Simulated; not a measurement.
A (111) slab of Si$_{2}$Ni (Fm-3m (No. 225)), 10 planes, outer planes Ni (top) and Ni (bottom), with 10 atoms (Si6Ni4) in a surface cell of A = 12.587 Å², as cut from the bulk:

```xyz
10
Lattice="3.8123 0.0000 0.0000 -1.9062 3.3016 0.0000 0.0000 0.0000 24.3382" Properties=species:S:1:pos:R:3 pbc="T T T"
Ni    1.9062    1.1005    7.5000
Si    0.0000    2.2010    8.2782
Si    1.9062    1.1005    9.8345
Ni    0.0000    2.2010   10.6127
Si    0.0000    0.0000   11.3909
Si    0.0000    2.2010   12.9473
Ni    0.0000    0.0000   13.7255
Si    1.9062    1.1005   14.5036
Si    0.0000    0.0000   16.0600
Ni    1.9062    1.1005   16.8382
```

The calculation used an electronic-structure code, DFT PBEsol, scalar-relativistic, plane waves, PAW. Settings: cutoff 420 eV, Γ-centred mesh 9×9×1 on the computed 10-atom cell, Gaussian smearing of 0.10 eV; no spin polarisation. The cell repeats along c with a dipole correction in the vacuum.

The relaxed slab holds 3 formula units of Si2Ni and 1 further Ni. Against those formula units in the bulk and the further Ni in its standard state it lies 2.459 eV higher. The formation energy of Si2Ni from the standard states is -1.358 eV a formula unit (uncorrected, no zero-point or thermal terms).

Q: Over what range can the chemical potential of Ni vary, and what is the surface energy at both ends?

A: In contact with the bulk, μ(Ni) + 2μ(Si) is fixed. With Δμ counted from the standard states, Δμ(Ni) ≤ 0 keeps elemental Ni from forming, and Δμ(Si) ≤ 0 requires Δμ(Ni) ≥ ΔH = -1.358 eV. Other compounds of Ni and Si can narrow this range. Then γ, the mean of both faces, = [2.459 eV − 1.00·Δμ(Ni)]/(2A). At the Ni-rich end (Δμ = 0): 2.459/(2 × 12.587) × 16.02 = 1.56 J/m². At the Ni-poor end: (2.459 + 1.358)/(2 × 12.587) × 16.02 = 2.43 J/m².

Q: How does its energy depend on growth conditions?

A: It carries an excess of Ni, so its energy falls by 0.64 J/m² for each eV that μ(Ni) rises: Ni-rich conditions lower it; whether it appears depends on the other terminations.

The slab was run without spin polarisation; whether its Ni atoms carry moments at the surface wasn't tested.

Time and hardware: 6 of the runs behind this needed 0.85 to 48 s of wall time each (median 12 s), on 1 to 2 threads of Arm Neoverse V1 or Intel Xeon Platinum 8259CL (Skylake/Cascade Lake), where recorded. For example: PBEsol cell relaxation (3 atoms), 9.7 s on 2 threads; PBEsol single point (2 runs, 3 to 10 atoms), 10 to 14 s each on one thread; PBEsol relaxation (10 atoms), 48 s on one thread. The times give a sense of scale, and aren't a controlled comparison. Some hosts were shared with other jobs. The program was a development build.
